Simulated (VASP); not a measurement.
Set up this calculation in VASP 6.6.1, as the native input.

| Quantity | Value |
| --- | --- |
| Task | single point |
| Functional | PBE |
| Potentials or basis | VASP PAW PBE potentials, release 64 (Pd, Li_sv) |
| Cutoff | 520 eV |
| k mesh | 16 × 16 × 10 |
| Occupations | fermi-dirac, width 0.05 eV |
| Spin | no spin polarisation |
| Dipole correction | no |
| Further INCAR settings | ALGO = Fast; EDIFF = 1e-07; NBANDS = 14 |

The structure of LiPd lies in POSCAR:

```
LiPd
1.0
    2.7673000000      0.0000000000      0.0000000000
   -1.3836500000      2.3965520999      0.0000000000
    0.0000000000      0.0000000000      4.1306000000
Pd Li
1 1
Direct
    0.3333333333      0.6666666667      0.5000000000
    0.0000000000      0.0000000000      0.0000000000
```

These files were run (other wordings do the same):

INCAR

```
  ALGO = Fast
  EDIFF = 1E-7
  ENCUT = 520
  GGA = PE
  ISIF = 2
  ISMEAR = -1
  LASPH = True
  LCHARG = False
  LREAL = False
  LWAVE = False
  NBANDS = 14
  NELM = 100
  PREC = Accurate
  SIGMA = 0.05
```

KPOINTS

```
k-points
0
Gamma
  16 16 10
```

Potentials or basis: VASP PAW PBE potentials, release 64 (Pd, Li_sv).

The run is started by

```console
$ cat potpaw_PBE.64/Pd/POTCAR potpaw_PBE.64/Li_sv/POTCAR > POTCAR
$ mpirun -np 1 vasp_std > vasp.out
```

It gave:

```
Band gap on the k mesh : none (metal or under the smearing width)
```

Wall time 64 s on 1 thread of Intel(R) Xeon(R) Platinum 8259CL CPU @ 2.50GHz (Skylake/Cascade Lake), with other jobs on the host, peak memory 0.2 GiB.
